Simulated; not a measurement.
# Pd on a Si site in Si

All numbers below come from an electronic-structure code, DFT PBE, scalar-relativistic, plane waves, PAW. Run with 420 eV cutoff, 1×1×1 k-mesh, Gaussian smearing of 0.01 eV, collinear spin in charge +1, -1 alone.

Host crystal, relaxed:

```
Si
1.0
     0.00000    2.73505    2.73505
     2.73505    0.00000    2.73505
     2.73505    2.73505    0.00000
Si
2
Cartesian
  4.1026 4.1026 4.1026
  2.7350 2.7350 2.7350
```

Supercell of 32 atoms, rows in host cell vectors: -1 3 -1; 3 -1 -1; -1 -1 -1. Atoms relax at the host's cell from a start displaced at random by 0.06 Å near the defect, so other minima may exist. The cell is small, so energies carry finite-size errors of tenths of an eV. The zone centre alone is far too coarse a mesh for this cell, so the numbers show that error and aren't the defect's converged properties. The host's Kohn–Sham gap is 0.61 eV.

Defect: Pd on a Si site, charge +1.

Command:

```bash
dft run input.yaml --threads 4 --pin off --max-ram 8192MiB --backend cpu --events-out ev --progress --plain --runs-dir out
```

The input:

```yaml
crystal:
  lattice:
    - [5.4700937624, -5.4700937624, 5.4700937624]
    - [-5.4700937624, 5.4700937624, 5.4700937624]
    - [-5.4700937624, -5.4700937624, -5.4700937624]
  atoms:
    - { symbol: Pd, position: [0.2541009327, -0.000751301, -0.000615837], spin: 0.2 }
    - { symbol: Si, position: [0.5015231122, -0.0102497382, 0.7404827244] }
    - { symbol: Si, position: [0.750138421, -0.0008278782, 0.4994278153] }
    - { symbol: Si, position: [0.0008013055, 0.2604122501, 0.0096792146] }
    - { symbol: Si, position: [0.2503057172, 0.2361984734, 0.7634824469] }
    - { symbol: Si, position: [0.0009345108, 0.0092923216, 0.2607815896] }
    - { symbol: Si, position: [0.7500526331, 0.4989417113, -0.0005389617] }
    - { symbol: Si, position: [0.500128087, 0.2591389125, 0.510657581] }
    - { symbol: Si, position: [0.7232378099, 0.2364128867, 0.2367335175] }
    - { symbol: Si, position: [-0.0008920644, 0.4889187758, 0.7390793142] }
    - { symbol: Si, position: [0.5017083872, 0.7401069755, -0.009694528] }
    - { symbol: Si, position: [0.2497826251, 0.4990515298, 0.4994757578] }
    - { symbol: Si, position: [0.7772676619, 0.7635421302, 0.7638385787] }
    - { symbol: Si, position: [0.5000000778, 0.5101908202, 0.2595002283] }
    - { symbol: Si, position: [-0.0009004582, 0.7387159404, 0.489149358] }
    - { symbol: Si, position: [0.2503224399, 0.7631350973, 0.2364136189] }
    - { symbol: Si, position: [0.2521500602, 0.0250661758, 0.2562382487], spin: 0.2 }
    - { symbol: Si, position: [0.4773850945, -0.0257476304, -0.0240209386], spin: 0.2 }
    - { symbol: Si, position: [0.7630726197, 0.0061511436, 0.7565227818] }
    - { symbol: Si, position: [-0.0112258197, 0.2510109792, 0.2514399965] }
    - { symbol: Si, position: [0.2494025222, 0.2541558478, 0.0259724112], spin: 0.2 }
    - { symbol: Si, position: [0.000958683, -0.0066936608, 0.5061652378] }
    - { symbol: Si, position: [0.7375504236, 0.4934920269, 0.2440066209] }
    - { symbol: Si, position: [0.4994645877, 0.242327553, 0.7554287221] }
    - { symbol: Si, position: [0.7376980719, 0.2436806298, 0.4938741034] }
    - { symbol: Si, position: [0.0009054545, 0.5058013566, -0.006403858] }
    - { symbol: Si, position: [0.4995908327, 0.7550943887, 0.242865067] }
    - { symbol: Si, position: [0.2503758321, 0.4868659257, 0.7480165186] }
    - { symbol: Si, position: [0.7631854185, 0.7561160763, 0.0064577945] }
    - { symbol: Si, position: [0.5112568626, 0.5126299422, 0.513030506] }
    - { symbol: Si, position: [0.0206218076, 0.7387260442, 0.7392457906], spin: 0.2 }
    - { symbol: Si, position: [0.2503402217, 0.747494203, 0.4870084376] }
  host:
    lattice:
      - [0.0, 2.7350468812, 2.7350468812]
      - [2.7350468812, 0.0, 2.7350468812]
      - [2.7350468812, 2.7350468812, 0.0]
    atoms:
      - { symbol: Si, position: [0.75, 0.75, 0.75] }
      - { symbol: Si, position: [0.5, 0.5, 0.5] }
total_charge: 1
basis:
  ecutwfc: 420
  xc_grid: 2
kpoints:
  mp_grid: { grid: [1, 1, 1], shift: [0.0, 0.0, 0.0] }
hamiltonian:
  xc: pbe
scf:
  occupations: { method: gaussian, width: 0.01 }
output:
  forces: true
  stress: false
  eigenvalues: true
  populations: true
  charged_corrections:
    defect_position: [0.25, 0.0, 0.0]
    epsilon: [[12.9823, 0.0, 0.0], [0.0, 12.9823, 0.0], [0.0, 0.0, 12.9823]]
magnetization:
  spin_polarized: true
relax:
  adjacent_minimum: "off"
  f_tol: 0.025
  max_steps: 45
```

From the output:

```
Warning: RAYON_NUM_THREADS=4 ignored (pool sized by the plan → 4); use --threads N
Crystal: 32 atoms, lattice volume = 654.703 Å³
Basis set: ecut = 420 eV, 12839 PW (Γ), exchange–correlation on 128×128×128 points (8 copies of the dense FFT grid, shifted against one another)
Bands: 103, of which v1, the nominal top of the filled ones, is band 71 counted from 1 (70 counted from 0)
Symmetry: 1 space group operations
Space group: P1 (ITA 1), of the structure as read, at distance tolerance 8.7e-5 Å
k-points: 1
relax step   1: F+E_penalty+E_count = -26685.91219137 eV  Δ(F+E_penalty+E_count) = +0.000e0 eV  max|allowed force component| = 9.269e-1 eV/Å  Δτ_max = 0.0000 Å
relax step   2: F+E_penalty+E_count = -26686.04511645 eV  Δ(F+E_penalty+E_count) = -1.329e-1 eV  max|allowed force component| = 2.643e-1 eV/Å  Δτ_max = 0.0833 Å
relax step   3: F+E_penalty+E_count = -26686.03368389 eV  Δ(F+E_penalty+E_count) = +1.143e-2 eV  max|allowed force component| = 3.155e-1 eV/Å  Δτ_max = 0.1300 Å
relax step   4: F+E_penalty+E_count = -26686.08205371 eV  Δ(F+E_penalty+E_count) = -3.694e-2 eV  max|allowed force component| = 4.092e-2 eV/Å  Δτ_max = 0.0631 Å
relax step   5: F+E_penalty+E_count = -26686.00145650 eV  Δ(F+E_penalty+E_count) = +8.060e-2 eV  max|allowed force component| = 5.091e-1 eV/Å  Δτ_max = 0.1000 Å
relax step   6: F+E_penalty+E_count = -26686.08374442 eV  Δ(F+E_penalty+E_count) = -1.691e-3 eV  max|allowed force component| = 2.417e-2 eV/Å  Δτ_max = 0.0175 Å
SCF converged after 9 iterations
Free energy (F): -26686.083744 eV
E sigma→0 (E₀):  -26686.083744 eV
Fermi energy:    6.911800 eV
```

The relaxation gained 0.17 eV in 6 steps. The run took 42 s on 4 threads of Intel(R) Xeon(R) Processor @ 2.10GHz (Emerald Rapids), on a shared host, peak memory 0.89 GiB.